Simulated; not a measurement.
# SrTl: a hydrostatic pressure series

The task here is to estimate one member of a computed series from the others.

Computed with an electronic-structure code (DFT r2SCAN, scalar-relativistic, plane waves, PAW, unless a step's input says otherwise).

1 further run of the same task is left out (set aside as unsound or not needed).

## The starting structure

Symmetry: Pm-3m, No. 221, cubic system. The conventional cell has a = 4.067 Å, b = 4.067 Å, c = 4.067 Å, α = 90.00°, β = 90.00°, γ = 90.00°. Sr (site symmetry m-3m) has 8 Tl at 3.52 Å in its first shell of neighbours. Tl (site symmetry m-3m) has 8 Sr at 3.52 Å in its first shell of neighbours.

Coordinates:

```cif
data_structure
_symmetry_space_group_name_H-M 'P 1'
_symmetry_Int_Tables_number 1
_cell_length_a 4.0674
_cell_length_b 4.0674
_cell_length_c 4.0674
_cell_angle_alpha 90.000
_cell_angle_beta 90.000
_cell_angle_gamma 90.000
_cell_volume 67.29
loop_
_atom_site_label
_atom_site_type_symbol
_atom_site_fract_x
_atom_site_fract_y
_atom_site_fract_z
_atom_site_occupancy
Sr1 Sr 0.00000 0.00000 0.00000 1
Tl1 Tl 0.50000 0.50000 0.50000 1
```

It is the result of an earlier relaxation at this level (volume 33.64 Å³/atom; gap on the mesh: none (metal)).

Set-up of the first run:

input.yaml reads:

```yaml
crystal:
  lattice:
    - [4.0936469316, 0.0, 0.0]
    - [0.0, 4.0936469316, 0.0]
    - [0.0, 0.0, 4.0936469316]
  atoms:
    - { symbol: Sr, position: [0.0, 0.0, 0.0] }
    - { symbol: Tl, position: [0.5, 0.5, 0.5] }
basis:
  ecutwfc: 500
kpoints:
  mp_grid: { grid: [10, 10, 10] }
hamiltonian:
  xc: r2scan
scf:
  occupations: { method: gaussian, width: 0.1 }
output:
  forces: true
  stress: true
  eigenvalues: true
relax:
  adjacent_minimum: "off"
  f_tol: 0.008
  max_steps: 50
  cell: { stress_tol: 0.08, p_target: -2.0 }
```

The run is started by

```sh
> dft run input.yaml --threads 1 --pin off --max-ram 2560MiB --backend cpu --events-out ev --progress --plain --runs-dir out
```

Among the steps run: Relaxing at -2 GPa; Target pressure 2 GPa; 5 GPa; Target pressure 10 GPa; Relaxing at 20 GPa; Relaxing at 40 GPa.

One of the session's tables, all rows but one given; the rest of the session is left out.

Lengths are those of the vectors of the cell that was run:

| P (GPa) | V (Å³/atom) | a (Å) | b (Å) | c (Å) | ΔH (eV/atom) |
| --- | --- | --- | --- | --- | --- |
| -2 | 36.37 | 4.174 | 4.174 | 4.174 | -0.436 |
| 0 | 33.64 | 4.067 | 4.067 | 4.067 | 0.000 |
| 2 | ? | ? | ? | ? | ? |
| 5 | 29.70 | 3.902 | 3.902 | 3.902 | 0.982 |
| 10 | 27.29 | 3.793 | 3.793 | 3.793 | 1.867 |
| 20 | 24.40 | 3.654 | 3.654 | 3.654 | 3.472 |
| 40 | 21.19 | 3.486 | 3.486 | 3.486 | 6.298 |

**Question.** Estimate the row for P (GPa) = 2.

Worked estimate for «V (Å³/atom)». A straight line through the neighbours (0, 33.64) and (5, 29.70) gives 33.64 + (29.70 − 33.64) × (2 − 0) / (5 − 0) = 32.06; a parabola fitted to 4 rows on both sides gives 31.90.

The run gave: V (Å³/atom): 31.74; a (Å): 3.989; b (Å): 3.989; c (Å): 3.989; ΔH (eV/atom): 0.408. In «V (Å³/atom)» the line misses by +0.32 and the parabola by +0.16.

ΔH is E + PV over the energy at zero pressure; a, b and c are the vectors of the computed cell. 

Cost: 7 timed runs behind this (inputs of 2 atoms) needed 29 to 48 s of wall time each (median 37 s), on one thread of AMD EPYC 7R43 (Zen 3) or Arm Neoverse V1. Among them: r2SCAN cell relaxation, 37 s. The hosts were shared, so the times are rough. The program was a development build.
